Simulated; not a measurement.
# TiO2 (I4_1/amd): the equilibrium volume

Aim: the volume at which the pressure of TiO2 (I4_1/amd) vanishes.

Computed with an electronic-structure code (DFT PBE, scalar-relativistic, plane waves, PAW, unless a step's input says otherwise).

3 further runs of the same task are left out: 3 set aside as unsound or not needed.

**Experimental background.**

**Q: What are the cell and the bond lengths?**

A: Anatase is tetragonal, space group I4₁/amd, with compiled cell edges a = 3.7842 Å and c = 9.5146 Å [6]. A compiled EXAFS result, taken at the Ti K edge, puts the six nearest oxygens at an average of 1.97 Å from titanium [7]; the shell in fact consists of four shorter and two slightly longer bonds. The handbook density of 3.84 g/cm³ [8] is a little over 1% below what this cell implies for stoichiometric TiO₂. The density therefore suits a rough check only.

**Q: Where does direct optical absorption set in?**

A: Ellipsometry at 20 K on an undoped single crystal shows a sharp peak at 3.79 eV for light polarized perpendicular to c, with an Urbach tail below it, and a broader feature at 4.61 eV [5]. For light polarized along c the peak is at 4.13 eV [5]. The 3.79 and 4.13 eV peaks stay in place in a crystal n-doped to 2 × 10¹⁹ cm⁻³ [5]. The source reports strongly bound excitons in anatase [5], so the 3.79 eV peak is not the direct quasiparticle gap, which lies higher by roughly 0.2 eV. The smallest gap is indirect and lies below the peak.

**Q: Where are the Raman lines?**

A: In a commercial powder with crystallites of about 200 nm, excited at 514.5 nm, the Eg modes are at 143.0 (at 298 K), 197.8 and 638.4 cm⁻¹, and the lower B1g mode is at 394.8 cm⁻¹, all at room temperature and within ±0.6 cm⁻¹ [2]. A single position, 516.1 cm⁻¹, is given for both A1g and the upper B1g mode [2], so it cannot test the splitting between them.

**Q: How do the infrared modes respond to strain?**

A: Single-crystal values quoted from earlier work put the two transverse Eu modes at 262.0 and 435 cm⁻¹, and the A2u mode at 367 cm⁻¹ [9]. Epitaxial films on (110) NdGaO₃, stretched in the plane and compressed along c, have lower Eu frequencies at room temperature. In a 20 nm film strained by 1.67% along a and 1.44% along b, the lower mode is at 242.7 or 244.6 cm⁻¹, depending on polarization, and the upper one at 425.8 or 424.9 cm⁻¹ [9]. In films of 80 and 100 nm, with strains of 0.8% or less, the lower mode lies between 252.8 and 257.3 cm⁻¹ [9]. The source regards the shifts in these two films as equal within error, and argues from the small Eu shifts that a dramatic softening of the A2u mode is unlikely [9].

**Q: What is its thermochemistry at room temperature?**

A: Compiled values give an enthalpy of formation from the elements of −224.6 kcal/mol at 298.15 K [1], a standard entropy of 49.9 J/(mol K) at 298 K [3] and a heat capacity Cp of 55.3 J/(mol K) at 298.15 K [4]. The enthalpy is too coarse a test for the energy difference between anatase and rutile, which is only a few kJ/mol.

Sources

[1] a printed reference work, on thermochemical properties of inorganic elements and compounds
[2] "Contactless Temperature Sensing at the Microscale Based on Titanium Dioxide Raman Thermometry" (2021, doi:10.3390/bios11040102)
[3] a printed reference work, on thermochemistry of titanium hydride, halides, oxides, carbide, nitride
[4] a printed reference work, on heat capacities of inorganic compounds
[5] "Strongly bound excitons in anatase TiO2 single crystals and nanoparticles" (2016, arXiv:1601.01244)
[6] a printed reference work, on octahedral connectivity and titanium dioxide polymorph structures
[7] a printed reference work, on structure of silica sonogels and aerogels
[8] a printed reference work, on physical properties and thermochemistry of common oxides
[9] "No clear evidence of ferroelectric order in tensile-strained anatase-TiO2 thin films grown on (110) NdGaO3 substrates" (2016, arXiv:1602.02571)

The runs below aren't set against these values.

## (1) The starting structure

The structure is tetragonal, space group I4_1/amd (No. 141). The conventional cell has a = 3.783 Å, b = 3.783 Å, c = 9.615 Å, α = 90.00°, β = 90.00°, γ = 90.00°. Ti (site symmetry -4m2) has 6 O at 1.94 to 1.99 Å as nearest neighbours. Around O (site symmetry 2mm) lie 3 Ti at 1.94 to 1.99 Å.

Structure file:

```cif
data_structure
_symmetry_space_group_name_H-M 'I4_1/amd:1'
_symmetry_Int_Tables_number 141
_cell_length_a 3.7825
_cell_length_b 3.7825
_cell_length_c 9.6150
_cell_angle_alpha 90.000
_cell_angle_beta 90.000
_cell_angle_gamma 90.000
_cell_volume 137.57
loop_
_atom_site_label
_atom_site_type_symbol
_atom_site_symmetry_multiplicity
_atom_site_Wyckoff_symbol
_atom_site_fract_x
_atom_site_fract_y
_atom_site_fract_z
_atom_site_occupancy
Ti1 Ti 4 a 0.00000 0.00000 0.00000 1
O1 O 8 e 0.00000 0.50000 0.45715 1
```

## (2) The first run (PBE, 6×6×6 mesh)

Input file input.yaml:

```yaml
crystal:
  lattice:
    - [-1.89126984, 1.89126984, 4.8075107874]
    - [1.89126984, -1.89126984, 4.8075107874]
    - [1.89126984, 1.89126984, -4.8075107874]
  atoms:
    - { symbol: Ti, position: [0.0, 0.0, 0.0] }
    - { symbol: Ti, position: [0.75, 0.25, 0.5] }
    - { symbol: O, position: [0.95715212, 0.45715212, 0.5] }
    - { symbol: O, position: [0.20715212, 0.20715212, 0.0] }
    - { symbol: O, position: [0.54284788, 0.04284788, 0.5] }
    - { symbol: O, position: [0.79284788, 0.79284788, 0.0] }
basis:
  ecutwfc: 420
kpoints:
  mp_grid: { grid: [6, 6, 6] }
hamiltonian:
  xc: pbe
scf:
  occupations: { method: gaussian, width: 0.1 }
output:
  forces: true
  stress: true
  eigenvalues: true
```

Launch:

```bash
> dft run input.yaml --threads 8 --pin off --max-ram 16384MiB --backend cpu --events-out ev --progress --plain --runs-dir out
```

Standard output:

```text
Warning: RAYON_NUM_THREADS=8 ignored (pool sized by the plan → 8); use --threads N
basis.fft_grid_basis auto: the FFT boxes are laid along the combinations [[1, 0, 1], [0, 1, 1], [0, 0, 1]] of the cell's own vectors, 3.783, 3.783 and 5.501 Å long. The dense box has 27×27×40 points. Along the cell's own vectors, as sized, it would have 40×40×40, 2.19 times as many. Of the 16 symmetry operations that the crystal satisfies within crystal.symmetry.tolerance (time reversal apart; of a slab, those that keep its plane) the dense box along the cell's own vectors carries 16, and the one as laid loses 14 of those. basis.fft_grid_basis: typed keeps the cell's own vectors: state it where this run's energies or levels are differenced outside the engine with another run's, or held beside a run that keeps those vectors.
Engine: dft, aarch64-unknown-linux-gnu
Pseudopotentials: kind: paw
Pseudopotential: Ti, paw, valence charge 12, recommended cutoff 420 eV (normal), Ti.paw
Pseudopotential: O, paw, valence charge 6, recommended cutoff 420 eV (normal), O.paw
Functional definition: PBE
  parameter kappa = 0.804
  parameter beta = 0.06672455060314922
  exchange = pbe_x(kappa = kappa, mu = beta*pi^2/3)
  correlation = pbe_c(beta = beta)
Crystal: 6 atoms, lattice volume = 68.784 Å³
Basis set: ecut = 420 eV, 1333 PW (Γ), FFT grids on a1+a3, a2+a3, a3, exchange–correlation on 54×54×80 points (8 copies of the dense FFT grid, shifted against one another)
Bands: 30, of which v1, the nominal top of the filled ones, is band 24 counted from 1 (23 counted from 0)
Symmetry: 16 space group operations
Space group: I41/amd (ITA 141), of the structure as read, at distance tolerance 4.1e-5 Å
k-points: 30 of 216
Non-local potential: Ti, projectors of the file, l = 0: 3, l = 1: 2, l = 2: 3, l = 3: 1
Non-local potential: O, projectors of the file, l = 0: 2, l = 1: 2, l = 2: 1
PAW form: soft (Blöchl's): semilocal exchange-correlation on the pseudo side does not see the compensation charge
PAW one-centre angular grid: Ti, 590 points (default); XC on 64 Gauss nodes
PAW one-centre angular grid: O, 110 points (default); XC on 64 Gauss nodes
Initial density: superposition of atomic densities (neutral atoms: chi_scale 0, normalization atom), corrected by the library's trained network
Initial wavefunctions: pseudopotential atomic-orbital guess
Functional: x = pbe(κ = 0.804, μ = 0.2195149727645171), c = pbe(β = 0.06672455060314922)
SCF iter   1: F=—  HF=-7277.486069 eV  |F-HF|=—  |Δ(HF+E_count)|=         —  Δρ=3.37e-3  dr2=2.67e-3  ethr=1.77e-3  ⟨swp⟩=4.5  Hψ=3614  notcnv=0
preconditioner: auto → none  [insulator: Δε(μ)=2.202 eV  Ē_g=9.618 eV  σ=0.100 eV  W_gap=1.00  n_scr=14 (ndim 8)  ℏωp=25.3 eV  f_vac=0.104  D(μ)=0.00/eV (n_scr^D=0)  ε∞_Penn≈7.9]
SCF iter   2: F=—  HF=-7277.487705 eV  |F-HF|=—  |Δ(HF+E_count)|=   1.64e-3  Δρ=2.30e-3  dr2=2.43e-3  ethr=5.55e-6  ⟨swp⟩=2.7  Hψ=1755  notcnv=0
SCF iter   3: F=—  HF=-7277.487768 eV  |F-HF|=—  |Δ(HF+E_count)|=   6.33e-5  Δρ=1.48e-3  dr2=9.92e-4  ethr=5.05e-6  ⟨swp⟩=2.0  Hψ=1324  notcnv=0  defer=1
automatic band count: iteration 3 solves 29 bands in place of 30: the levels show a gap, and the empty bands left out lie too high to hold charge; the band table lists the bands solved (type scf.n_extra_bands for more)
SCF iter   4: F=—  HF=-7277.487910 eV  |F-HF|=—  |Δ(HF+E_count)|=   1.42e-4  Δρ=6.09e-4  dr2=1.53e-4  ethr=2.07e-6  ⟨swp⟩=2.0  Hψ=1024  notcnv=0  defer=1
SCF iter   5: F=—  HF=-7277.487960 eV  |F-HF|=—  |Δ(HF+E_count)|=   5.02e-5  Δρ=1.24e-4  dr2=6.39e-6  ethr=3.18e-7  ⟨swp⟩=2.0  Hψ=1124  notcnv=0
SCF iter   6: F=—  HF=-7277.487787 eV  |F-HF|=—  |Δ(HF+E_count)|=   1.73e-4  Δρ=1.30e-5  dr2=2.67e-8  ethr=2.08e-10  ⟨swp⟩=6.0  Hψ=4333  notcnv=0
SCF iter   7: F=-7277.487787 eV  HF=-7277.487787 eV  |F-HF|=1.42e-9  |Δ(HF+E_count)|=   7.78e-8  Δρ=1.83e-6  dr2=5.91e-10  ethr=5.57e-11  ⟨swp⟩=2.0  Hψ=3033  notcnv=0
SCF 1 converged in 7 iterations: F = -7277.487787 eV  dr2 = 5.91e-10
SCF converged after 7 iterations
Free energy (F): -7277.487787 eV
Harris-Foulkes:  -7277.487787 eV  (|F-HF|=1.42e-9)
Internal energy: -7277.487787 eV  (E = F + TS)
E sigma→0 (E₀):  -7277.487787 eV
Fermi energy:    8.253647 eV
--- Per-component energies (eV) ---
  E_band       = -460.792654
  E_kinetic    = 1247.300594
  E_local      = -3587.100972  (includes V_loc(G=0)·N_el)
  E_nonlocal   = 196.506393
  E_hartree    = 1391.177690
  E_xc         = -492.679150
  E_vxc        = -623.915698  (∫ρ·V_xc dr)
  E_paw        = -2722.127378  (= ΣΔE_a)
  E_vpaw       = -475.949170  (= ΣTr[D̂ρ^β])
  E_aug_tail   = 0.010104  (compensation charges beyond the density's cutoff)
  E_ewald      = -3310.575067
  E_smearing   = -0.000000  (= −TS)
  E_closure    = -0.000000  (closes the sum)
  Σ components = -7277.487787   (vs F -7277.487787, Δ=0.00e0)
--- Forces (eV/Å), atoms counted from 1 ---
  atom   1  Ti     0.00000000     0.00000000     0.00000000
  atom   2  Ti    -0.00000000     0.00000000    -0.00000000
  atom   3  O     -0.00000000    -0.00000000     0.04738839
  atom   4  O      0.00000000     0.00000000     0.04738839
  atom   5  O     -0.00000000    -0.00000000    -0.04738839
  atom   6  O      0.00000000     0.00000000    -0.04738839
  max |Σ_I F_I| component: 6.94e-18 eV/Å
--- Stress (GPa, compression-positive) ---
        3.376808      -0.000000       0.000000
       -0.000000       3.376808      -0.000000
        0.000000      -0.000000       3.483836
  P = ⅓ Tr σ = 3.4125 GPa (34.125 kbar)
--- Band table (eV; the first three rows and the last of 30) ---
  k-point 0: bands = ["-49.1448", "-49.0879", "-25.6094", "-25.3800", "-25.3800", "-25.3127", "-25.3127", "-25.2285", "-10.4197", "-9.3968", "-9.2881", "-8.9268", "3.2701", "3.3997", "3.3997", "3.7827", "5.1685", "5.1685", "5.2167", "6.4200", "6.4233", "6.4233", "6.7566", "6.7566", "9.3457", "10.0469", "11.2329", "11.2329", "11.2431"]
  k-point 1: bands = ["-49.1400", "-49.0907", "-25.6065", "-25.4244", "-25.3958", "-25.3391", "-25.3124", "-25.2231", "-10.1641", "-9.2469", "-9.1796", "-8.8570", "2.9403", "3.1219", "3.2241", "3.8417", "4.7009", "5.2219", "5.3768", "5.7232", "5.8632", "6.0284", "6.5520", "6.9706", "10.1449", "10.2781", "10.4677", "10.9074", "10.9147"]
  k-point 2: bands = ["-49.1275", "-49.0991", "-25.5981", "-25.5072", "-25.4241", "-25.3930", "-25.2989", "-25.2334", "-9.5680", "-8.9956", "-8.9323", "-8.7332", "2.5199", "2.7855", "3.0631", "4.0100", "4.1379", "4.1817", "4.2888", "4.5827", "5.1949", "6.2886", "6.6106", "7.1046", "10.2302", "10.5075", "10.6803", "10.9862", "11.5163"]
  k-point 29: bands = ["-49.1164", "-49.1164", "-25.4222", "-25.4222", "-25.4022", "-25.4022", "-25.2902", "-25.2902", "-9.8527", "-9.8527", "-9.1862", "-9.1862", "3.4822", "3.4822", "3.5257", "3.5257", "5.1888", "5.1888", "5.8612", "5.8612", "5.9548", "5.9548", "7.0947", "7.0947", "9.6845", "9.6845", "10.9780", "10.9780", "11.5090"]
```

It took 1 s on 8 threads of Arm Neoverse V2, shared host; peak memory 0.44 GiB.

Read off: volume 11.464 Å³/atom, pressure 3.41 GPa, mesh gap 2.19 eV.

(Part 1 of 2 ends here.)
